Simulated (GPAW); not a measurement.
Set up this calculation in GPAW 26.7.0, as an ASE script.

```yaml
Task: band structure
Functional: PBEsol
Potentials_or_basis: PAW data sets generated in the run's folder for this functional
Cutoff: 800 eV
Basis: pw
k_mesh: 7 × 7 × 4
Occupations: fermi-dirac, width 0.05 eV
Spin: no spin polarisation
Hubbard_terms: Mo d U = 1 eV
Maxiter: 150
Band_path: GMKGALHA,LM,KH
Band_points: 60
```

Mo2C:

```
Mo C
1.0
     3.05605    0.00000    0.00000
    -1.52802    2.64662    0.00000
     0.00000    0.00000    4.63896
Mo C
2 1
Direct
  0.66667 0.33333 0.75023
  0.33333 0.66667 0.24977
  0.00000 0.00000 0.50000
```

The cell comes from a database or a generator and needn't be the stable form of this composition.

One way to write it, as run:

run.py

```python
from ase import Atoms
from ase.dft.bandgap import bandgap
from ase.io import write
from ase.units import GPa
from gpaw import GPAW, PW, setup_paths

setup_paths.insert(0, '.')

atoms = Atoms(['Mo', 'Mo', 'C'],
              cell=[[3.0560497016, 0.0, 0.0],
                    [-1.5280248508, 2.6466166768, 0.0],
                    [0.0, 0.0, 4.63895685]],
              scaled_positions=[[0.6666666667, 0.3333333333, 0.75023157],
                                [0.3333333333, 0.6666666667, 0.24976843],
                                [0.0, 0.0, 0.5]],
              pbc=True)

calc = GPAW(mode=PW(800),
            xc='PBEsol',
            kpts={'size': (7, 7, 4), 'gamma': True},
            occupations={'name': 'fermi-dirac', 'width': 0.05},
            setups={'Mo': ':d,1.0'},
            nbands=30,
            convergence={'density': 1e-05, 'energy': 1e-05},
            maxiter=150,
            txt='gpaw.txt')
atoms.calc = calc
energy = atoms.get_potential_energy()
forces = atoms.get_forces()
stress = atoms.get_stress()
calc.write('gs.gpw')
write('result.traj', atoms)
print(f'Energy: {energy:.6f} eV')
print('Forces (eV/A):')
print(forces.round(4))
print('Stress (GPa):', (stress / GPa).round(3))
print('Fermi level:', round(calc.get_fermi_level(), 4), 'eV')
print(f'Gap: {bandgap(calc)[0]:.4f} eV, direct: {bandgap(calc, direct=True)[0]:.4f} eV')

path = atoms.cell.bandpath('GMKGALHA,LM,KH', npoints=60, eps=1e-4)
bs_calc = calc.fixed_density(kpts=path, symmetry='off', nbands=43,
                             convergence={'bands': 'CBM+6.0', 'eigenstates': 1e-6}, txt='bands.txt')
bs = bs_calc.band_structure()
bs.write('bs.json')
print(f'Gap on the path: {bandgap(bs_calc)[0]:.4f} eV')
```

Potentials or basis: PAW data sets generated in the run's folder for this functional, pw.

Run with:

```sh
$ gpaw-setup -f PBEsol C Mo
$ OMP_NUM_THREADS=1 python run.py
```

It gave:

The pressure is -6.0 GPa. The largest force is 0.055 eV/Å and the band gap along the path is none (metal or under the smearing width).

Caveat: U without spin polarisation on a metal has little footing; the U is typed as a test and isn't derived for this compound.

It took 62 s on 1 thread of Arm Neoverse V1, on a shared host, peak memory 0.32 GiB.
